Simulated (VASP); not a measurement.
# BaO2 (I4/mmm) in VASP: a series of runs

One crystal, BaO2, is run at these levels: PBEsol, optB86b-vdW; tasks: band structure.

Program: VASP 6.6.1. These are calculated values, not measurements. Logs are shortened: lines on timing, memory, paths and dates and some standing lists are left out, and cuts for length are marked.

### 1 Starting point

Symmetry: I4/mmm, No. 139, tetragonal system. Conventional cell: a = 3.802 Å, b = 3.802 Å, c = 6.779 Å, α = 90.00°, β = 90.00°, γ = 90.00°. Ba (site symmetry 4/mmm) is surrounded by 10 O at 2.65 to 2.79 Å. Around O (site symmetry 4mm) lie 1 O at 1.48 Å.

### 2 Band structure, PBEsol (atoms moved at random, drawn with an rms of 0.15 Å)

run.py

```python
from ase.calculators.vasp import Vasp
from ase.dft.bandgap import bandgap
from ase.io import read

atoms = read('BaO2.cif')
calc = Vasp(
    directory='calc',
    xc='pbesol',
    pp='PBE',
    setups='gw',
    prec='Accurate',
    encut=600,
    ediff=1e-07,
    ismear=0,
    sigma=0.01,
    lreal=False,
    lasph=True,
    nelm=100,
    algo='Normal',
    isif=2,
    lwave=False,
    lcharg=True,
    kpts=[8, 8, 10],
    gamma=True,
    nbands=18,
)
atoms.calc = calc

print('energy (eV):', atoms.get_potential_energy())
print('free energy (eV):', atoms.get_potential_energy(force_consistent=True))
efermi = calc.get_fermi_level()
print('Fermi level (eV):', efermi)
path = atoms.cell.bandpath(npoints=40, eps=1e-4)
print('path:', path.path)
calc.set(kpts=path.kpts, reciprocal=True, icharg=11, isym=0, lcharg=False)
calc.calculate(atoms)
print('gap on the path (eV):', bandgap(calc, efermi=efermi)[0])
print('direct gap on the path (eV):', bandgap(calc, efermi=efermi, direct=True)[0])
```

BaO2.cif

```cif
data_BaO2
_cell_length_a 4.32590288
_cell_length_b 4.32590288
_cell_length_c 4.32590288
_cell_angle_alpha 127.86884085
_cell_angle_beta 127.86884085
_cell_angle_gamma 76.83759718
_space_group_name_H-M_alt 'P1'
_space_group_name_Hall 'P 1'
_space_group_IT_number 1
loop_
_space_group_symop_operation_xyz
'x,y,z'
loop_
_atom_site_label
_atom_site_type_symbol
_atom_site_symmetry_multiplicity
_atom_site_Wyckoff_symbol
_atom_site_fract_x
_atom_site_fract_y
_atom_site_fract_z
_atom_site_occupancy
Ba1 Ba 1 a -0.0048930000 0.0122860000 0.0031510000 1
O1 O 1 a 0.6029960000 0.6033400000 0.0090620000 1
O2 O 1 a 0.3842090000 0.3907500000 0.0064470000 1
```

Potentials or basis: VASP PAW PBE potentials, release 64 (Ba_sv_GW, O_GW).

Run with:

```sh
python run.py
```

What it wrote:

```text
energy (eV): -19.88625167
free energy (eV): -19.88625167
Fermi level (eV): 4.74158737
path: GXYSGZS1NPY1Z,XP
gap on the path (eV): 2.0067000000000004
direct gap on the path (eV): 2.0067000000000004
```

OUTCAR:

```text
ENCUT = 600.000000
   EDIFF = 1.00e-07
   GGA = PS
   PREC = Accurate
   ICHARG = 11
   ISIF = 2
   ISMEAR = 0
   ISYM = 0
   NELM = 100
   LASPH = .TRUE.
   LREAL = .FALSE.

 ion  position               nearest neighbor table
   1  0.995  0.012  0.003-
   2  0.603  0.603  0.009-   3 1.45
   3  0.384  0.391  0.006-   2 1.45

IMPORTANT INFORMATION: All symmetrisations will be switched off!
NOSYMM: (Re-)initialisation of all symmetry stuff for point group C_1.

----------------------------------------------------------------------------------------

                                     Primitive cell

  volume of cell :      48.9827

  direct lattice vectors                    reciprocal lattice vectors
     4.325902880  0.000000000  0.000000000     0.231165615 -0.054059396  0.186002415
     0.985059840  4.212255078  0.000000000     0.000000000  0.237402527  0.186002415
    -2.655481360 -2.106127539  2.688137137     0.000000000  0.000000000  0.372004831

  length of vectors
     4.325902880  4.325902880  4.325902880     0.301590547  0.301590547  0.372004831

  position of ions in fractional coordinates (direct lattice)
     0.995107000  0.012286000  0.003151000
     0.602996000  0.603340000  0.009062000
     0.384209000  0.390750000  0.006447000

  ion indices of the primitive-cell ions
   primitive index   ion index
                 1           1
                 2           2
                 3           3

----------------------------------------------------------------------------------------

 KPOINTS: KPOINTS created by Atomic Simulation Env

Read explicit list of k-points.

 Found     40 k-points:

 Following reciprocal coordinates:
            Coordinates               Weight
  0.000000  0.000000  0.000000      0.025000
  0.000000  0.000000  0.100000      0.025000
  0.000000  0.000000  0.200000      0.025000
  0.000000  0.000000  0.300000      0.025000
  0.000000  0.000000  0.400000      0.025000
  0.000000  0.000000  0.500000      0.025000
[... 16 lines left out ...]
  0.050000  0.450000  0.050000      0.025000
  0.100000  0.400000  0.100000      0.025000
 [... further k-points ...]
   k-points           NKPTS =     40   k-points in BZ     NKDIM =     40   number of bands    NBANDS=     18
   number of dos      NEDOS =    301   number of ions     NIONS =      3
   total plane-waves  NPLWV =  46656
   dimension x,y,z NGX =    36 NGY =   36 NGZ =   36
   dimension x,y,z NGXF=    72 NGYF=   72 NGZF=   72
   ions per type =               1   2
   NGX,Y,Z   is equivalent  to a cutoff of  13.83, 13.83, 13.83 a.u.
   NGXF,Y,Z  is equivalent  to a cutoff of  27.67, 27.67, 27.67 a.u.
 SYSTEM =  unknown system
   PREC   = accura    normal or accurate (medium, high low for compatibility)
   ISTART =      0    job   : 0-new  1-cont  2-samecut
   ICHARG =     11    charge: 1-file 2-atom 10-const
   ISPIN  =      1    spin polarized calculation?
   LNONCOLLINEAR =      F non collinear calculations
   LSORBIT =      F    spin-orbit coupling
   LASPH  =      T    aspherical Exc in radial PAW
   ENCUT  =  600.0 eV  44.10 Ry    6.64 a.u.   8.64  8.64  8.64*2*pi/ulx,y,z
   NELM   =    100;   NELMIN=  2; NELMDL=  0     # of ELM steps
   EDIFF  = 0.1E-06   stopping-criterion for ELM
   LREAL  =      F    real-space projection
   EDIFFG = 0.1E-05   stopping-criterion for IOM
   NSW    =      0    number of steps for IOM
   IBRION =     -1    ionic relax: 0-MD 1-quasi-New 2-CG
   NFREE  =      0    steps in history (QN), initial steepest desc. (CG)
   ISIF   =      2    stress and relaxation
   ISYM   =      0    0-nonsym 1-usesym 2-fastsym
   POTIM  = 0.5000    time-step for ionic-motion
   TEBEG  =    0.0;   TEEND  =   0.0 temperature during run
   PSTRESS=    0.0 pullay stress
   NELECT =      22.0000    total number of electrons
   NUPDOWN=      -1.0000    fix difference up-down
   EMIN   =  10.00;   EMAX   =-10.00  energy-range for DOS
   EFERMI =   0.00;   METHOD = LEGACY
   ISMEAR =     0;   SIGMA  =   0.01  broadening in eV -4-tet -1-fermi 0-gaus
   EFERMI_NEDOS =   21; number of points for ismear=-14 and -15
   IALGO  =     38    algorithm
   IMIX   =      4    mixing-type and parameters
     AMIX     =   0.40;   BMIX     =  1.00
     AMIX_MAG =   1.60;   BMIX_MAG =  1.00
  volume/ion in A,a.u.               =      16.33       110.18
  Fermi-wavevector in a.u.,A,eV,Ry     =   1.253723  2.369192 21.385913  1.571820
  Thomas-Fermi vector in A             =   2.387562
   LORBIT       =      0    0 simple, 1 ext, 2 COOP (PROOUT), +10 PAW based schemes
   GGA     = PS    functional components
   LHFCALC =     F    Hartree Fock is set to
   AEXX    =    0.0000 exact exchange contribution
   IVDW    =     0    specifies the selected vdW correction
   LEPSILON=     F    determine dielectric tensor
   LRPA    =     F    only Hartree local field effects (RPA)
 non-spin polarized calculation
 Gauss-broadening in eV      SIGMA  =   0.01
  energy-cutoff  :      600.00
  volume of cell :       48.98
 maximum number of plane-waves:      1661
 NGX is ok and might be reduce to    36

 number of electron      22.0000000 magnetization

 Free energy of the ion-electron system (eV)
  ---------------------------------------------------
  ext. energy  EPLUGINS =         0.00000000
  ---------------------------------------------------
  free energy    TOTEN  =       -19.48785935 eV

  energy without entropy =      -19.48785935  energy(sigma->0) =      -19.48785935

 E-fermi :   4.7085     XC(G=0): -10.4864

 val. band max:        4.6072093267   @ k =   0.5000   0.5000  -0.5000
 cond. band min:       6.6139006423   @ k =   0.5000   0.5000  -0.5000
 fundamental gap:      2.0066913156
 Fermi energy:         4.7085191565

 k-point     1 :       0.0000    0.0000    0.0000
  band No.  band energies     occupation
      1     -21.6486      2.00000
      2     -16.4704      2.00000
      3      -9.6314      2.00000
      4      -6.3431      2.00000
      5      -6.3403      2.00000
      6      -6.3257      2.00000
[... 10 lines left out ...]
     17      11.9714      0.00000
     18      12.4203      0.00000

 k-point     2 :       0.0000    0.0000    0.1000
  band No.  band energies     occupation
      1     -21.6035      2.00000
      2     -16.5324      2.00000
      3      -9.6645      2.00000
      4      -6.4435      2.00000
      5      -6.3232      2.00000
      6      -6.2556      2.00000
[... 10 lines left out ...]
     17      12.0758      0.00000
     18      12.2366      0.00000

 k-point     3 :       0.0000    0.0000    0.2000
  band No.  band energies     occupation
      1     -21.4891      2.00000
      2     -16.6612      2.00000
      3      -9.7612      2.00000
      4      -6.6964      2.00000
      5      -6.2817      2.00000
      6      -6.2698      2.00000
[... 10 lines left out ...]
     17      11.8438      0.00000
     18      13.6785      0.00000

 k-point     4 :       0.0000    0.0000    0.3000
  band No.  band energies     occupation
      1     -21.3573      2.00000
      2     -16.7512      2.00000
      3      -9.8963      2.00000
      4      -6.9900      2.00000
      5      -6.7590      2.00000
      6      -6.1613      2.00000
[... 375 lines left out ...]
      4      -6.8803      2.00000
      5      -6.6030      2.00000
      6      -6.1257      2.00000
[... 10 lines left out ...]
     17      13.6180      0.00000
     18      14.4251      0.00000

 k-point    23 :       0.0500    0.4500    0.0500
  band No.  band energies     occupation
      1     -21.3236      2.00000
      2     -16.8905      2.00000
      3      -9.8028      2.00000
      4      -6.8792      2.00000
      5      -6.6828      2.00000
      6      -6.2894      2.00000
[... 10 lines left out ...]
     17      13.5946      0.00000
     18      14.0882      0.00000

 k-point    24 :       0.1000    0.4000    0.1000
  band No.  band energies     occupation
      1     -21.2967      2.00000
      2     -16.8599      2.00000
      3      -9.7882      2.00000
      4      -6.9864      2.00000
      5      -6.7678      2.00000
      6      -6.6753      2.00000
[... 10 lines left out ...]
     17      13.3013      0.00000
     18      14.2272      0.00000

 [... further k-points ...]
[... 5 lines left out ...]
  --------------------------------------------------------------------------------------
  -------------------------------------------------------------------------------------
  Total        1.2608902      1.8410326      2.1555503     -1.1940205     -2.4120998      1.9363609
  in kB       41.2425005     60.2183990     70.5059703    -39.0552580    -78.8974588     63.3364977
  external PRESSURE =      57.3222899 kB  Pullay stress =       0.0000000 kB

 VOLUME and BASIS-vectors are now :
 -----------------------------------------------------------------------------
  energy-cutoff  :      600.00
  volume of cell :       48.98
      direct lattice vectors                 reciprocal lattice vectors
     4.325902880  0.000000000  0.000000000     0.231165615 -0.054059396  0.186002415
     0.985059840  4.212255078  0.000000000     0.000000000  0.237402527  0.186002415
    -2.655481360 -2.106127539  2.688137137     0.000000000  0.000000000  0.372004831

 POSITION                                       TOTAL-FORCE (eV/Angst)
 -----------------------------------------------------------------------------------
      4.30847      0.04512      0.00847        -0.153712     -0.242504      0.069565
      3.17876      2.52234      0.02436         0.405151      0.352551     -0.048924
      2.02984      1.63236      0.01733        -0.251439     -0.110047     -0.020641
 -----------------------------------------------------------------------------------
    total drift:                               -0.005567     -0.008332     -0.006819

  FREE ENERGIE OF THE ION-ELECTRON SYSTEM (eV)
  ---------------------------------------------------
  free  energy   TOTEN  =       -19.4878593526 eV

  energy  without entropy=      -19.4878593526  energy(sigma->0) =      -19.48785935
```

INCAR:

```text
ENCUT = 600.000000
SIGMA = 0.010000
EDIFF = 1.00e-07
ALGO = Normal
GGA = PS
PREC = Accurate
ICHARG = 11
ISIF = 2
ISMEAR = 0
ISYM = 0
NBANDS = 18
NELM = 100
LASPH = .TRUE.
LCHARG = .FALSE.
LWAVE = .FALSE.
LREAL = .FALSE.
```

Run time: 8.7 min. Hardware: 1 thread of Intel Xeon Platinum 8488C (Sapphire Rapids), shared host; peak memory 0.21 GiB.

What came out:

```yaml
Band_gap_along_the_path: 2.01 eV, direct
```

Levels at the corners of the path, in eV from the Fermi level:
| point | band 7 | band 8 | band 9 | band 10 | band 11 | band 12 | band 13 | band 14 | band 15 | band 16 |
| --- | --- | --- | --- | --- | --- | --- | --- | --- | --- | --- |
| Γ | -6.64 | -3.93 | -3.93 | -1.31 | -1.30 | 3.06 | 4.32 | 5.30 | 6.99 | 7.11 |
| X | -6.07 | -3.54 | -3.53 | -2.43 | -0.38 | 4.96 | 6.10 | 6.36 | 7.48 | 7.88 |
| Y | -5.99 | -4.42 | -3.64 | -1.73 | -0.33 | 4.80 | 5.76 | 6.22 | 7.17 | 7.80 |
| S | -5.91 | -4.82 | -4.71 | -0.45 | -0.35 | 4.16 | 4.53 | 5.44 | 7.37 | 7.50 |
| Γ | -6.64 | -3.93 | -3.93 | -1.31 | -1.30 | 3.06 | 4.32 | 5.30 | 6.93 | 7.07 |
| Z | -5.70 | -3.88 | -3.87 | -0.14 | -0.13 | 1.87 | 4.43 | 5.66 | 7.76 | 7.80 |
| S1 | -5.91 | -4.82 | -4.71 | -0.45 | -0.35 | 4.16 | 4.53 | 5.44 | 7.37 | 7.50 |
| N | -5.27 | -5.14 | -5.00 | -0.64 | -0.53 | 3.13 | 4.77 | 5.84 | 7.01 | 7.86 |
| P | -5.25 | -3.60 | -3.60 | -1.37 | -1.37 | 3.60 | 6.18 | 6.20 | 6.39 | 9.03 |
| Y1 | -5.99 | -4.42 | -3.64 | -1.73 | -0.33 | 4.81 | 5.75 | 6.20 | 7.18 | 7.81 |
| Z | -5.70 | -3.88 | -3.87 | -0.14 | -0.13 | 1.87 | 4.43 | 5.66 | 7.76 | 7.81 |
| X | -6.07 | -3.54 | -3.53 | -2.43 | -0.38 | 4.96 | 6.10 | 6.36 | 7.48 | 7.88 |
| P | -5.25 | -3.60 | -3.60 | -1.37 | -1.37 | 3.60 | 6.18 | 6.20 | 6.39 | 9.03 |

Caveat: the log is that of the step along the path at fixed density, whose energy, stress, charges and moments have no meaning; the PAW data sets were made with another functional, which shifts forces and pressure a little; spin-orbit coupling is left out, which moves the levels of the heavy elements.

### 3 Band structure, optB86b-vdW

POSCAR

```
BaO2
4.3259
   -0.439399893664      0.439399893664      0.783490140780
    0.439399893664     -0.439399893664      0.783490140780
    0.439399893664      0.439399893664     -0.783490140780
Ba O
1 2
Direct
    0.0000000000      0.0000000000      0.0000000000
    0.6093000000      0.6093000000      0.0000000000
    0.3907000000      0.3907000000      0.0000000000
```

INCAR.step1

```
SYSTEM = BaO2
PREC = Accurate
ENCUT = 400
EDIFF = 1E-6
ISMEAR = 1
SIGMA = 0.005
LREAL = .False.
LASPH = .True.
NELM = 80
ALGO = Fast
ISIF = 2
LWAVE = .False.
LCHARG = .True.
GGA = MK
LUSE_VDW = .True.
AGGAC = 0.0
PARAM1 = 0.1234
PARAM2 = 1.0
NBANDS = 18
IMIX = 1
AMIX = 0.2
```

KPOINTS.step1

```
regular mesh
0
Gamma
  10 10 10
  0 0 0
```

INCAR.step2

```
SYSTEM = BaO2
PREC = Accurate
ENCUT = 400
EDIFF = 1E-6
ISMEAR = 0
SIGMA = 0.05
LREAL = .False.
LASPH = .True.
NELM = 80
ALGO = Fast
ISIF = 2
LWAVE = .False.
LCHARG = .False.
GGA = MK
LUSE_VDW = .True.
AGGAC = 0.0
PARAM1 = 0.1234
PARAM2 = 1.0
NBANDS = 18
IMIX = 1
AMIX = 0.2
ICHARG = 11
```

KPOINTS.step2

```
path GXYSGZS1NPY1Z,XP
10
line-mode
reciprocal
 0.0000000000  0.0000000000  0.0000000000  G
 0.0000000000  0.0000000000  0.5000000000  X

 0.0000000000  0.0000000000  0.5000000000  X
-0.1572616499  0.1572616499  0.5000000000  Y

-0.1572616499  0.1572616499  0.5000000000  Y
-0.3286308249  0.3286308249  0.3286308249  S

-0.3286308249  0.3286308249  0.3286308249  S
 0.0000000000  0.0000000000  0.0000000000  G

 0.0000000000  0.0000000000  0.0000000000  G
 0.5000000000  0.5000000000 -0.5000000000  Z

 0.5000000000  0.5000000000 -0.5000000000  Z
 0.3286308249  0.6713691751 -0.3286308249  S1

 0.3286308249  0.6713691751 -0.3286308249  S1
 0.0000000000  0.5000000000  0.0000000000  N

 0.0000000000  0.5000000000  0.0000000000  N
 0.2500000000  0.2500000000  0.2500000000  P

 0.2500000000  0.2500000000  0.2500000000  P
 0.5000000000  0.5000000000 -0.1572616499  Y1

 0.5000000000  0.5000000000 -0.1572616499  Y1
 0.5000000000  0.5000000000 -0.5000000000  Z

 0.0000000000  0.0000000000  0.5000000000  X
 0.2500000000  0.2500000000  0.2500000000  P
```

Potentials or basis: VASP PAW PBE potentials, release 64 (Ba_sv, O_s).

Run with:

```sh
cat potpaw_PBE.64/Ba_sv/POTCAR potpaw_PBE.64/O_s/POTCAR > POTCAR
cp INCAR.step1 INCAR
cp KPOINTS.step1 KPOINTS
mpirun -np 1 vasp_std > vasp.out
cp INCAR.step2 INCAR
cp KPOINTS.step2 KPOINTS
mpirun -np 1 vasp_std > vasp.out
```

It took 5.5 min on 1 thread of Intel Xeon Platinum 8488C (Sapphire Rapids), shared host; peak memory 0.35 GiB.

Results (log left out):

| Quantity | Value |
| --- | --- |
| Band gap on the k mesh | 2.18 eV, direct |
| Band gap along the path | 2.18 eV, direct |

Levels at the corners of the path, in eV from the valence-band top:
```tsv
point	band 9	band 10	band 11	band 12	band 13	band 14
Γ	-3.46	-1.18	-1.18	3.35	4.73	5.11
X	-3.10	-2.30	-0.25	4.83	6.40	6.67
X	-3.10	-2.30	-0.25	4.83	6.40	6.67
Y	-3.27	-1.56	-0.19	4.71	6.04	6.83
Y	-3.27	-1.56	-0.19	4.71	6.04	6.83
S	-4.28	-0.28	-0.17	4.49	4.56	5.71
S	-4.28	-0.28	-0.17	4.49	4.56	5.71
Γ	-3.46	-1.18	-1.18	3.35	4.73	5.11
Γ	-3.46	-1.18	-1.18	3.35	4.73	5.11
Z	-3.45	0.00	0.00	2.18	4.34	6.03
Z	-3.45	0.00	0.00	2.18	4.34	6.03
S1	-4.28	-0.28	-0.17	4.49	4.56	5.71
S1	-4.28	-0.28	-0.17	4.49	4.56	5.71
N	-4.57	-0.45	-0.33	3.11	5.02	6.05
N	-4.57	-0.45	-0.33	3.11	5.02	6.05
P	-3.23	-1.19	-1.19	3.47	6.57	6.57
P	-3.23	-1.19	-1.19	3.47	6.57	6.57
Y1	-3.27	-1.56	-0.19	4.71	6.04	6.83
Y1	-3.27	-1.56	-0.19	4.71	6.04	6.83
Z	-3.45	0.00	0.00	2.18	4.34	6.03
X	-3.10	-2.30	-0.25	4.83	6.40	6.67
P	-3.23	-1.19	-1.19	3.47	6.57	6.57
```

Caveat: the log is that of the step along the path at fixed density, whose energy, stress, charges and moments have no meaning; the PAW data sets were made with another functional, which shifts forces and pressure a little; spin-orbit coupling is left out, which moves the levels of the heavy elements.

### 4 The reference run

An earlier run on the cell as given: functional PBE; potentials or basis VASP PAW PBE potentials, release 64 (Ba_sv, O); cutoff 520 eV; k mesh 10 × 10 × 10; occupations fermi-dirac, width 0.05 eV; no spin polarisation.

- Pressure: 5.1 GPa
- Largest force: 0.285 eV/Å
- Band gap on the k mesh: 2.16 eV, direct

### 5 The runs side by side

| task | level | potentials or basis | cell | k mesh | cutoff (eV) | smearing | other keys | gap on the mesh (eV) |
| --- | --- | --- | --- | --- | --- | --- | --- | --- |
| band structure | PBEsol | VASP PAW PBE potentials, release 64 (Ba_sv_GW, O_GW) | atoms moved at random, drawn with an rms of 0.15 Å | 8 × 8 × 10 | 600 | gaussian 0.01 eV | - | - |
| band structure | optB86b-vdW | VASP PAW PBE potentials, release 64 (Ba_sv, O_s) | as given | 10 × 10 × 10 | 400 | methfessel-paxton 0.005 eV | ISMEAR = 1; SIGMA = 0.005; IMIX = 1; AMIX = 0.2 | 2.18 |
| single point | PBE | VASP PAW PBE potentials, release 64 (Ba_sv, O) | as given | 10 × 10 × 10 | 520 | fermi-dirac 0.05 eV | - | 2.16 |

Alike in all rows: no spin polarisation.

Caveats: spin-orbit coupling is left out, which moves the levels of the heavy elements; the PAW data sets were made with another functional, which shifts forces and pressure a little (some runs).

Total energies depend on the potentials used, so only differences within one code and one set of settings carry meaning.
